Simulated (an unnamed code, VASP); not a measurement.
Two plane-wave programs on YN

```
CELL_PARAMETERS angstrom
0.00000 2.23430 2.90459
2.23430 0.00000 2.90459
2.23430 2.23430 0.00000
ATOMIC_POSITIONS crystal
Y 0.00000 0.00000 0.00000
N 0.50000 0.50000 0.50000
```

Alike in both runs: task single point; functional LDA; k mesh 14 × 14 × 14; occupations gaussian, width 0.03 eV; no spin polarisation.

```csv
,VASP,unnamed code
version,VASP 6.6.1,unnamed code
potentials or method,"VASP PAW LDA potentials, release 64 (Y_sv, N)","scalar-relativistic, plane waves, PAW"
plane-wave cutoff (eV),520,420
valence electrons in the cell,16,16
```

VASP gave:

```
gap on the k mesh at the Fermi level (eV)       : none
pressure (GPa)                                  : 16.6
largest component of the traceless stress (GPa) : 36.41
```

Question: Which values does the unnamed code return?

Answer: gap on the k mesh at the Fermi level (eV): none; pressure (GPa): 16.5; largest component of the traceless stress (GPa): 36.18.

A gap of «none» marks a metal or a gap that the smearing closes.

Caveats: so large a pressure means that the cell lies far from this level's equilibrium, or that cutoff or potentials fall short (VASP).

How long it took:

|  | VASP | unnamed code |
| --- | --- | --- |
| wall time | not given | 7.3 s |
| run on | 1 core | 1 thread |
| processor | Intel Xeon 6975P-C (Granite Rapids) | Arm Neoverse N1 |
| launch command | `mpirun -np 1 vasp_std > vasp.out` | `dft run input.yaml --threads 1 --pin off --max-ram 1228MiB --backend cpu --events-out ev --progress --plain --runs-dir out` |

Each run was timed once on a host shared with other jobs, which can slow it. A run may also have computed things that aren't shown. The unnamed code was a development build. These times show the scale of the cost.
